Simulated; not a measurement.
ZrO2: opening a crack plane

ZrO2, P4_2/nmc, a = 3.621 Å, c = 5.282 Å. This isn't the usual stable structure of the compound. The program: PBE, PAW, 420 eV, Γ-centred 6×6×2 mesh on 12 atoms, Gaussian smearing 0.05 eV; no spin polarisation. One cut on (001) per cell of 12 atoms is opened rigidly by x, between planes of O and Zr that stand 1.02 Å apart; y is the energy per area (13.112 Å², 1 eV/Å² = 16.02 J/m²).

```tsv
x (Å)	y (J/m²)
0.00	0.000
0.25	0.642
0.50	2.193
0.75	4.164
1.00	?
1.50	8.959
2.00	10.638
3.00	11.983
4.50	12.433
6.00	12.578
```

**Question.** Fit the universal binding curve y = W[1 − (1 + x/l) e^(−x/l)] to the other rows, give the peak stress, and predict the missing value.

**Answer.** Least squares gives W = 12.6 J/m² and l = 0.620 Å. The stress dy/dx peaks at x = l with W/(e l) = 74.8 GPa, for rigid faces. At x = 1.00: x/l = 1.613, y = 6.038 J/m². The run gave 6.118 J/m², so the fit is 0.080 J/m² too low, within the rms miss on the fitted rows (0.145 J/m²). Note that the gap is closed there and open in the run one row up.

Cost: 12 runs of about 6.2 core-minutes in all, on Arm Neoverse V2 (shared hosts).